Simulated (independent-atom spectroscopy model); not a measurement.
**Electron backscattering and penetration of Ag₃Sn**

Material: Ag₃Sn, density 9.933 g/cm³ (from a cell in the Crystallography Open Database). Monte Carlo simulation with 6000 electron tracks, free-atom Dirac elastic cross sections and the Joy-Luo stopping power; no straggling, secondaries or channelling.

Beam tilt 45° from the normal.

| beam (keV) | backscatter coefficient | mean exit energy / beam energy | depth holding 99 % of tracks (nm) | median deposition depth (nm) | radius holding 90 % of exits (nm) |
| --- | --- | --- | --- | --- | --- |
| 3 | 0.47 | 0.74 | 50 | 13 | 27 |
| 15 | 0.51 | 0.77 | 560 | 150 | 320 |
| 20 | 0.49 | 0.78 | 900 | 240 | 490 |

Run: 1.1 s of CPU time on 1 thread of Intel(R) Xeon(R) Processor @ 2.60GHz (shared host), peak memory 0.87 GiB.
